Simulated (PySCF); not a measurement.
# C5H6: fields and orbitals

For C5H6, the scripts below pull one bond apart with RHF, UHF and CASSCF, see where an electron leaves and enters and compute its lowest excited states.

The runs use PySCF 2.14.0; levels as typed in each script, gas phase, geometry from GFN2-xTB.

## (1) The system as given

11 atoms, charge 0, spin multiplicity 1.

Bond lengths: C1–C2 1.339 Å, C1–C5 1.448 Å, C1–H6 1.076 Å, C2–C3 1.493 Å, C2–H7 1.075 Å, C3–C4 1.493 Å, C3–H8 1.092 Å, C3–H9 1.092 Å, C4–C5 1.339 Å, C4–H10 1.074 Å, C5–H11 1.075 Å. Angles: C2–C1–C5 109.2°, C2–C1–H6 126.9°, C5–C1–H6 123.8°, C1–C2–C3 109.4°, C1–C2–H7 127.6°, C3–C2–H7 123.0°, C2–C3–C4 102.6°, C2–C3–H8 111.9°, C2–C3–H9 111.8°, C4–C3–H8 111.9°, C4–C3–H9 111.8°, H8–C3–H9 107.0°, C3–C4–C5 109.4°, C3–C4–H10 123.0°, C5–C4–H10 127.6°, C1–C5–C4 109.2°, C1–C5–H11 123.8°, C4–C5–H11 126.9°.

Coordinates:

```mol
C5H6
  3D, bonds by distance, orders not assigned

 11 11  0  0  0  0  0  0  0  0999 V2000
    0.9851    0.7241    0.0001 C   0  0
   -0.2790    1.1654   -0.0003 C   0  0
   -1.2123   -0.0001    0.0004 C   0  0
   -0.2788   -1.1654   -0.0001 C   0  0
    0.9853   -0.7239    0.0000 C   0  0
    1.8783    1.3232    0.0006 H   0  0
   -0.6171    2.1854   -0.0006 H   0  0
   -1.8622   -0.0001    0.8779 H   0  0
   -1.8623   -0.0001   -0.8776 H   0  0
   -0.6168   -2.1854   -0.0005 H   0  0
    1.8785   -1.3229   -0.0002 H   0  0
  1  2  8  0
  2  3  8  0
  3  4  8  0
  4  5  8  0
  1  6  8  0
  2  7  8  0
  3  8  8  0
  3  9  8  0
  4 10  8  0
  5 11  8  0
  1  5  8  0
M  END
```

## (2) Stretching a bond (def2-svp)

input.py

```python
import numpy as np
from pyscf import gto, scf, mcscf

mol = gto.M(atom='''
C      0.98512     0.72407     0.00015
C     -0.27902     1.16536    -0.00033
C     -1.21227    -0.00013     0.00036
C     -0.27883    -1.16540    -0.00011
C      0.98526    -0.72391     0.00000
H      1.87829     1.32323     0.00064
H     -0.61715     2.18537    -0.00065
H     -1.86218    -0.00013     0.87793
H     -1.86229    -0.00014    -0.87762
H     -0.61676    -2.18535    -0.00053
H      1.87853    -1.32286    -0.00021
''', basis='def2-svp', charge=0, spin=0, verbose=4)
# stretch the bond between atoms 4 and 10, from long to short, fragments rigid
a, b, move = 3, 9, [9]
xyz = mol.atom_coords(unit='Angstrom')
u = xyz[b] - xyz[a]
r0 = np.linalg.norm(u)
rows, last, dm_u = [], None, None
for r in [3.0, 2.35, 1.93, 1.66, 1.44, 1.28, 1.18, 1.07, 0.98]:
    new = xyz.copy()
    new[move] += u / r0 * (r - r0)
    m = mol.set_geom_(new, unit='Angstrom', inplace=False)
    rhf = scf.RHF(m).density_fit(auxbasis='def2-universal-jkfit').run()
    uhf = scf.UHF(m).density_fit(auxbasis='def2-universal-jkfit').newton()
    if dm_u is None:
        c = rhf.mo_coeff
        h = m.nelectron // 2 - 1
        ca, cb = c.copy(), c.copy()
        ca[:, h], cb[:, h] = (c[:, h] + c[:, h + 1]) / 2**.5, (c[:, h] - c[:, h + 1]) / 2**.5
        dm_u = np.array([x[:, :h + 1] @ x[:, :h + 1].T for x in (ca, cb)])
    uhf.kernel(dm0=dm_u)
    for _ in range(3):
        c, _, stable, _ = uhf.stability(return_status=True)
        if stable:
            break
        uhf.kernel(c, uhf.mo_occ)
    dm_u = uhf.make_rdm1()
    mc = mcscf.CASSCF(rhf, 2, 2)
    mc.natorb = True
    mc.fix_spin_(ss=0)
    guess = mcscf.addons.make_natural_orbitals(uhf)[1] if last is None else mcscf.project_init_guess(mc, last.mo_coeff, last.mol)
    mc.kernel(guess)
    last = mc
    act = slice(mc.ncore, mc.ncore + mc.ncas)
    print('r %.3f  RHF %.6f  UHF %.6f  <S^2> %.3f  CASSCF %.6f  occupations' % (r, rhf.e_tot, uhf.e_tot, uhf.spin_square()[0], mc.e_tot), mc.mo_occ[act].round(4))
    rows.append((new, rhf.e_tot, uhf.e_tot, uhf.spin_square()[0], mc.e_tot, mc.mo_occ[act], mc.mo_coeff[:, act], dm_u[0] - dm_u[1], rhf.converged and uhf.converged and mc.converged))
    np.savez('result.npz', **{k: [row[i] for row in rows] for i, k in enumerate('xyz rhf uhf s2 cas occ c spin ok'.split())})
```

The run is started by

```
$ OMP_NUM_THREADS=1 python input.py
```

## (4) Removing and adding an electron (PBE/6-311+g**)

input.py

```python
import numpy as np
from pyscf import gto, scf, dft
from pyscf.scf import atom_ks, atom_hf
from scipy.linalg import block_diag

def solve(mol, dm0=None, hcore=None):
    mf = (dft.UKS if mol.spin else dft.RKS)(mol, xc='pbe')
    mf.grids.level = 3
    mf = mf.density_fit(auxbasis='def2-universal-jkfit')
    mf.conv_tol, mf.max_cycle = 1e-8, 80
    if hcore is not None:
        mf.get_hcore = lambda *args: hcore
    mf.kernel(dm0)
    if not mf.converged:
        mf = mf.newton().run(mf.mo_coeff, mf.mo_occ, max_cycle=30)
    assert mf.converged, 'SCF not converged'
    return mf

mol = gto.M(atom='''
C      0.98512     0.72407     0.00015
C     -0.27902     1.16536    -0.00033
C     -1.21227    -0.00013     0.00036
C     -0.27883    -1.16540    -0.00011
C      0.98526    -0.72391     0.00000
H      1.87829     1.32323     0.00064
H     -0.61715     2.18537    -0.00065
H     -1.86218    -0.00013     0.87793
H     -1.86229    -0.00014    -0.87762
H     -0.61676    -2.18535    -0.00053
H      1.87853    -1.32286    -0.00021
''', basis='6-311+g**', charge=0, spin=0, verbose=4)
mf = solve(mol)
out = dict(e0=mf.e_tot, dm0=mf.make_rdm1(), c=mf.mo_coeff, occ=mf.mo_occ, eps=mf.mo_energy)
for name, dq, spin in [('cation', 1, 1), ('anion', -1, 1)]:
    ion = mol.copy().set(charge=mol.charge + dq, spin=spin).build()
    mi = solve(ion)
    if spin and dq > 0 and mol.nao < 130:
        c, _, stable, _ = mi.stability(return_status=True)
        if not stable:
            mi = solve(ion, mi.make_rdm1(c, mi.mo_occ))
    print(name, 'vertical energy change / eV', (mi.e_tot - mf.e_tot) * 27.211386)
    out.update({'e_' + name: mi.e_tot, 'dm_' + name: mi.make_rdm1(), 's2_' + name: mi.spin_square()[0], 'eps_' + name: mi.mo_energy, 'occ_' + name: mi.mo_occ})
# spherically averaged free atoms, for the promolecule
atm = atom_ks.get_atm_nrks(mol, xc='pbe')
pro = block_diag(*[(atm[a[0]][2] * atm[a[0]][3]) @ atm[a[0]][2].T for a in mol._atom])
np.savez('result.npz', pro=pro, **out)
```

## (6) Excited states (PBE0/def2-svpd)

input.py

```python
import numpy as np
from pyscf import gto, scf, dft, tdscf
from pyscf.scf import atom_ks, atom_hf
from scipy.linalg import block_diag

def solve(mol, dm0=None, hcore=None):
    mf = (dft.UKS if mol.spin else dft.RKS)(mol, xc='pbe0')
    mf.grids.level = 3
    mf = mf.density_fit(auxbasis='def2-universal-jkfit')
    mf.conv_tol, mf.max_cycle = 1e-8, 80
    if hcore is not None:
        mf.get_hcore = lambda *args: hcore
    mf.kernel(dm0)
    if not mf.converged:
        mf = mf.newton().run(mf.mo_coeff, mf.mo_occ, max_cycle=30)
    assert mf.converged, 'SCF not converged'
    return mf

mol = gto.M(atom='''
C      0.98512     0.72407     0.00015
C     -0.27902     1.16536    -0.00033
C     -1.21227    -0.00013     0.00036
C     -0.27883    -1.16540    -0.00011
C      0.98526    -0.72391     0.00000
H      1.87829     1.32323     0.00064
H     -0.61715     2.18537    -0.00065
H     -1.86218    -0.00013     0.87793
H     -1.86229    -0.00014    -0.87762
H     -0.61676    -2.18535    -0.00053
H      1.87853    -1.32286    -0.00021
''', basis='def2-svpd', charge=0, spin=0, verbose=4)
mf = solve(mol)
td = mf.TDDFT()
td.nstates, td.singlet, td.conv_tol = 6, True, 1e-5
td.kernel()
td.analyze()
x, y = np.array([p[0] for p in td.xy]), np.array([p[1] + 0 * p[0] for p in td.xy])
f, mu = td.oscillator_strength(), td.transition_dipole()
nto = [td.get_nto(state=i + 1, verbose=4) for i in range(len(td.e))]
# spherically averaged free atoms, for the promolecule
atm = atom_ks.get_atm_nrks(mol, xc='pbe0')
pro = block_diag(*[(atm[a[0]][2] * atm[a[0]][3]) @ atm[a[0]][2].T for a in mol._atom])
np.savez('result.npz', e=td.e, f=f, ok=td.converged, w=[n[0] for n in nto], nto=[n[1] for n in nto], x=x, y=y, c=mf.mo_coeff, occ=mf.mo_occ, eps=mf.mo_energy, pro=pro, mu=mu)
```

(Steps that only read results are left out.)

Before running it: what results should come out? Wanted: vertical ionisation energy; lowest singlet excitation.

As calculated:

| quantity | value |
| --- | --- |
| cost of the stretch to 3.0 Å, CASSCF and RHF (def2-svp) | 4.7 and 7.9 eV |
| vertical ionisation energy (PBE/6-311+g**) | 8.47 eV |
| lowest singlet excitation (PBE0/def2-svpd) | 5.19 eV |

In words: RHF rises too steeply at long distance, since it keeps both electrons in one orbital and so mixes in ionic fragments. The ionisation energy from two SCF runs, 8.47 eV, lies 3.1 eV above −ε(HOMO) = 5.35 eV of the same level, PBE/6-311+g**, since self-interaction lifts this functional's HOMO. The geometry was not optimised at these levels.

**Sources of the measured values.**

For the adiabatic first ionization energy of gaseous cyclopentadiene, mass-selected threshold photoelectron spectroscopy gives $8.57\ \mathrm{eV}$, read from the strong transition that dominates the spectrum at $m/z = 66$; the molecule was a pyrolysis product in an argon-seeded beam [2]. That study finds good agreement with the known adiabatic value and assigns the ionic ground state to removal of an electron from the $1a_2$ $\pi$ orbital [2]. A reference work lists $8.56\ \mathrm{eV}$ [1].

The total electric dipole moment is given in reference works as $0.419\ \mathrm{D}$ [4] and $0.42\ \mathrm{D}$ [3], which are the same value to two figures. By symmetry it lies along the twofold axis.

A compiled structure from microwave spectroscopy, dating from 1965, has $\mathrm{C{=}C}$ double bonds of $1.342\ \text{Å}$, a single bond of $1.469\ \text{Å}$ between them, and bonds of $1.509\ \text{Å}$ to the $\mathrm{CH_2}$ carbon, where the ring angle is $102.8^\circ$ [5]. Zero-point motion tends to make bond lengths derived from rotational spectra longer than equilibrium ones, by a few thousandths of an ångström.

The electron affinity, compiled from work of 1984, is $-1.05\ \mathrm{eV}$ and refers to an unbound anion [1]. It is the least direct value to compare, because an ordinary bound-state calculation with very diffuse functions tends towards the neutral molecule and a free electron.

Sources

[1] a printed reference work, on ionization energies and electron affinities of organic molecules
[2] "Decomposition of Picolyl Radicals at High Temperature: A Mass Selective Threshold Photoelectron Spectroscopy Study" (2019, doi:10.1002/chem.201903937)
[3] a printed reference work, on calculated versus experimental dipole moments of hydrocarbons
[4] a printed reference work, on electric dipole moments of organic molecules
[5] a printed reference work, on microwave structures of aromatic five-membered ring molecules

Timing: 3 timed runs behind this (inputs of 11 atoms) needed 81 s to 4.9 min of wall time each, on one thread of Intel Xeon 6975P-C (Granite Rapids). The hosts were shared, so the times are rough.
